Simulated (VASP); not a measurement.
Al2O3:

```
CELL_PARAMETERS angstrom
3.01748 0.00000 0.00000
-1.50874 2.61322 0.00000
0.00000 0.00000 7.57464
ATOMIC_POSITIONS crystal
Al 0.99232 0.00382 0.72547
Al 0.00118 0.98008 0.27187
O 0.96017 0.96716 0.48436
O 0.67305 0.35125 0.80567
O 0.35324 0.67695 0.19953
```

The cell comes from a database or a generator and needn't be the stable form of this composition.

The cell isn't the ideal one: atoms moved at random, drawn with an rms of 0.1 Å.

* Program: VASP 6.6.1
* Task: relaxation of the atoms
* Functional: r2SCAN
* Potentials or basis: VASP PAW PBE potentials, release 64 (Al, O)
* Cutoff: 520 eV
* k mesh: 7 × 7 × 3
* Occupations: gaussian, width 0.05 eV
* Spin: no spin polarisation

At the start: pressure -5.8 GPa; volume 11.95 Å³/atom.

Task: Where does the relaxation end?

Result: Over 18 steps the energy falls by 95.4 meV/atom; space group C2/m (No. 12, to 0.05 Å).

Step by step:
```csv
step,energy change (eV),largest force (eV/Å),pressure (GPa)
1,0.0000,5.6823,-5.79
2,-0.3565,1.6077,-7.54
3,-0.4109,0.9369,-6.71
4,-0.4494,0.6264,-5.38
5,-0.4607,0.3881,-4.63
6,-0.4682,0.2753,-3.88
7,-0.4712,0.1965,-3.43
8,-0.4728,0.1212,-3.06
9,-0.4734,0.0876,-2.89
10,-0.4738,0.0763,-2.81
11,-0.4742,0.0869,-2.76
12,-0.4747,0.1043,-2.74
13,-0.4754,0.1004,-2.76
14,-0.4761,0.1220,-2.83
15,-0.4768,0.0971,-2.93
16,-0.4772,0.0522,-2.98
17,-0.4772,0.0172,-2.97
18,-0.4772,0.0088,-2.96
```

Final structure:
```
CELL_PARAMETERS angstrom
3.01748 0.00000 0.00000
-1.50874 2.61322 0.00000
0.00000 0.00000 7.57464
ATOMIC_POSITIONS crystal
Al 0.99288 0.00029 0.71758
Al 0.99880 0.99055 0.27725
O 0.99654 0.99741 0.49741
O 0.65966 0.33348 0.79232
O 0.33208 0.65752 0.20233
```

Caveat: the PAW data sets were made with another functional, which shifts forces and pressure a little.

The r2SCAN relaxation behind this (5 atoms in its input) took 29 min on one MPI rank of Intel Xeon 6975P-C (Granite Rapids). The host was shared with other jobs.
